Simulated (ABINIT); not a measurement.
# TePd (P6_3/mmc) in ABINIT: notebook, part 2 of 2

ABINIT 10.8.3 (patched build). The steps go on from the part before.

### 4 Single point, LDA

Input file run.abi:

```
# Pseudopotentials
pp_dirpath "./"
pseudos "Te.LDA_PW-JTH.xml, Pd.LDA_PW-JTH.xml"

# Structure
acell 3*1.0 Angstrom
rprim
     4.1521000000     0.0000000000     0.0000000000
    -2.0760500000     3.5958240791     0.0000000000
     0.0000000000     0.0000000000     5.6719000000
ntypat 2
znucl 52 46
natom 4
typat 1 1 2 2
xcart
     2.0760500002     1.1986080262     4.2539250000
    -0.0000000002     2.3972160529     1.4179750000
     0.0000000000     0.0000000000     2.8359500000
     0.0000000000     0.0000000000     0.0000000000 Angstrom

# Plane-wave basis
ecut 23.0
pawecutdg 45.0

# k points
kptopt 1
ngkpt 4 4 3
nshiftk 1
shiftk 0.0 0.0 0.0

# Exchange and correlation
ixc 7

# Bands and occupations
nband 29
occopt 3
tsmear 0.05 eV

# SCF cycle
nstep 100
tolvrs 1.0e-9

# Output
iomode 3
prtwf 0
prtden 0
prteig 0
prtebands 0
enunit 1
```

Potentials or basis: JTH PAW LDA v2.0.

The run is started by

```console
abinit run.abi > log 2>&1
```

It converged, with:

| Quantity | Value |
| --- | --- |
| Free energy | -7484.8650 eV |
| Pressure | -2.4 GPa |
| Band gap on the k mesh | none (metal or under the smearing width) |
| Valence electrons inside the program's atomic spheres | Te 3.09; Pd 16.95 |

Stress tensor (GPa, compression positive):
```
-1.83  0.00  0.00
 0.00 -1.83  0.00
 0.00  0.00 -3.47
```

Levels at points of the mesh, in eV from the Fermi level:
| k point | band 22 | band 23 | band 24 | band 25 | band 26 | band 27 |
| --- | --- | --- | --- | --- | --- | --- |
| (0.00, 0.00, 0.00) | -1.09 | -0.18 | 0.42 | 1.82 | 1.82 | 2.37 |
| (0.50, 0.00, 0.00) | -2.08 | -2.06 | -1.51 | 0.90 | 2.26 | 4.00 |

Caveat: the k mesh is coarse (spacing up to 0.44 Å⁻¹), so the values aren't converged. The run has no spin-orbit coupling, so splittings on Te are missing.

### 5 Single point, PBEsol

run.abi: that of step 4 with these lines changed.

```diff
@@ -2,3 +2,3 @@
 pp_dirpath "./"
-pseudos "Te.LDA_PW-JTH.xml, Pd.LDA_PW-JTH.xml"
+pseudos "Te.GGA_PBE-JTH.xml, Pd.GGA_PBE-JTH.xml"
 
@@ -26,3 +26,3 @@
 kptopt 1
-ngkpt 4 4 3
+ngkpt 3 3 2
 nshiftk 1
@@ -31,3 +31,3 @@
 # Exchange and correlation
-ixc 7
+ixc -116133
 
@@ -45,3 +45,2 @@
 prtwf 0
-prtden 0
 prteig 0
@@ -49 +48,6 @@
 enunit 1
+prtvol 2
+prtden 1
+prtvha 1
+prtvclmb 1
+prtpot 1
```

Potentials or basis: JTH PAW PBE v2.0.

The run is started by

```console
abinit run.abi > log 2>&1
```

It converged, with:

- Free energy: -7464.2598 eV
- Pressure: 0.6 GPa
- Band gap on the k mesh: none (metal or under the smearing width)
- Valence electrons inside the program's atomic spheres: Te 3.07; Pd 16.94

Stress tensor (GPa, compression positive):
```
 1.50  0.00  0.00
 0.00  1.50  0.00
 0.00  0.00 -1.20
```

Levels at points of the mesh, in eV from the Fermi level:
```csv
k point,band 20,band 21,band 22,band 23,band 24,band 25,band 26,band 27,band 28,band 29
"(0.00, 0.00, 0.00)",-2.06,-1.00,-1.00,-0.20,0.54,1.88,1.88,2.40,3.37,5.40
"(0.00, 0.00, 0.50)",-3.02,-1.79,-1.79,0.96,0.96,0.96,0.96,4.58,4.58,6.11
```

Caveat: the k mesh is coarse (spacing up to 0.58 Å⁻¹), so the values aren't converged; the PAW data sets were made with another functional, which shifts forces and pressure a little. The run has no spin-orbit coupling, so splittings on Te are missing.

### 6 Single point, PBE

Input file run.abi:

```
# Pseudopotentials
pp_dirpath "./"
pseudos "Te.GGA_PBE-JTH.xml, Pd.GGA_PBE-JTH.xml"

# Structure
acell 3*1.0 Angstrom
rprim
     4.1521000000     0.0000000000     0.0000000000
    -2.0760500000     3.5958240791     0.0000000000
     0.0000000000     0.0000000000     5.6719000000
ntypat 2
znucl 52 46
natom 4
typat 1 1 2 2
xred
     0.6666666667     0.3333333333     0.7500000000
     0.3333333333     0.6666666667     0.2500000000
     0.0000000000     0.0000000000     0.5000000000
     0.0000000000     0.0000000000     0.0000000000

# Plane-wave basis
ecut 23.0
pawecutdg 45.0

# k points
kptopt 1
ngkpt 6 6 4
nshiftk 1
shiftk 0.0 0.0 0.0

# Exchange and correlation
ixc 11

# Bands and occupations
nband 29
occopt 3
tsmear 0.00183747

# SCF cycle
nstep 100
tolvrs 1.0e-9

# Output
iomode 3
prtwf 0
prteig 0
prtebands 0
enunit 1
prtden 1
prtvha 1
prtvclmb 1
prtpot 1
```

Potentials or basis: JTH PAW PBE v2.0.

The run is started by

```console
abinit run.abi > log 2>&1
```

Results (log left out):

- Free energy: -7464.7904 eV
- Pressure: 5.5 GPa
- Band gap on the k mesh: none (metal or under the smearing width)
- Valence electrons inside the program's atomic spheres: Te 3.08; Pd 16.95

Stress tensor (GPa, compression positive):
```
5.71 0.00 0.00
0.00 5.71 0.00
0.00 0.00 4.98
```

Levels at points of the mesh, in eV from the Fermi level:
| k point | band 20 | band 21 | band 22 | band 23 | band 24 | band 25 | band 26 | band 27 | band 28 | band 29 |
| --- | --- | --- | --- | --- | --- | --- | --- | --- | --- | --- |
| (0.00, 0.00, 0.00) | -2.10 | -1.05 | -1.05 | -0.23 | 0.51 | 1.82 | 1.82 | 2.44 | 3.41 | 5.38 |
| (0.50, 0.00, 0.00) | -2.74 | -2.28 | -2.10 | -2.10 | -1.49 | 0.90 | 2.27 | 4.02 | 4.12 | 5.12 |
| (0.00, 0.00, 0.50) | -3.05 | -1.80 | -1.80 | 0.91 | 0.91 | 0.91 | 0.91 | 4.60 | 4.60 | 6.10 |
| (0.50, 0.00, 0.50) | -2.74 | -2.56 | -2.56 | -0.39 | -0.39 | 0.51 | 0.51 | 3.47 | 3.47 | 6.71 |

The run has no spin-orbit coupling, so splittings on Te are missing.

### 7 The runs side by side

| level | potentials or basis | k mesh | cutoff (eV) | fine-grid cutoff | mesh quality | gap on the mesh (eV) | pressure (GPa) |
| --- | --- | --- | --- | --- | --- | --- | --- |
| r2SCAN | JTH PAW PBE v2.0 | 4 × 4 × 3 | 762 | 1360.57 eV | coarse | none | 4.5 |
| r2SCAN | JTH PAW PBE v2.0 | 3 × 3 × 2 | 762 | 1360.57 eV | coarse | none | 4.3 |
| LDA | JTH PAW LDA v2.0 | 4 × 4 × 3 | 626 | 1224.51 eV | coarse | none | -2.4 |
| PBEsol | JTH PAW PBE v2.0 | 3 × 3 × 2 | 626 | 1224.51 eV | coarse | none | 0.6 |
| PBE | JTH PAW PBE v2.0 | 6 × 6 × 4 | 626 | 1224.51 eV | not flagged | none | 5.5 |

Alike in all rows: task single point; no spin polarisation; cell as given; smearing fermi-dirac 0.05 eV.

Caveats: some runs use coarse meshes; the PAW data sets were made with another functional, which shifts forces and pressure a little (some runs); totals of a meta-GGA on PAW files have another zero than those of a GGA (some runs).

Absolute energies hang on the potentials; compare differences alone.
